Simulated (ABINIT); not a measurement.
A run of ABINIT 10.8.3 (patched build) is set up as follows.

The input run.abi:

```
# Pseudopotentials
pp_dirpath "./"
pseudos "Ca.upf, F.upf"

# Structure
acell 7.2985328152 7.2985328152 7.2985328152
rprim
     0.0000000000     0.7071067812     0.7071067812
     0.7071067812     0.0000000000     0.7071067812
     0.7071067812     0.7071067812     0.0000000000
ntypat 2
znucl 20 9
natom 3
typat 1 2 2
xred
     0.0000000000     0.0000000000     0.0000000000
     0.7500000000     0.7500000000     0.7500000000
     0.2500000000     0.2500000000     0.2500000000

# Plane-wave basis
ecut 35.0

# k points
kptopt 1
ngkpt 6 6 6
nshiftk 1
shiftk 0.0 0.0 0.0

# Exchange and correlation
ixc 7

# Bands and occupations
nband 16
occopt 3
tsmear 0.00183747

# SCF cycle
nstep 100
tolvrs 1.0e-10

# Output
iomode 3
prtwf 0
prteig 0
prtebands 0
enunit 1
prtden 1
prtvha 1
prtvclmb 1
prtpot 1
prtelf 1
```

Potentials or basis: PseudoDojo NC SR LDA v0.4.1 standard.

The run is started by

```console
$ abinit run.abi > log 2>&1
```

**Question.** What does it give for the band gap on the k mesh?

**Answer.** 6.95 eV, indirect (least direct gap 7.21 eV).

 A k mesh can miss the band edges.

The LDA single point behind this (3 atoms in its input) took 45 s on one thread of Intel Xeon Platinum 8175M (Skylake/Cascade Lake). The host was shared, so the time is rough.
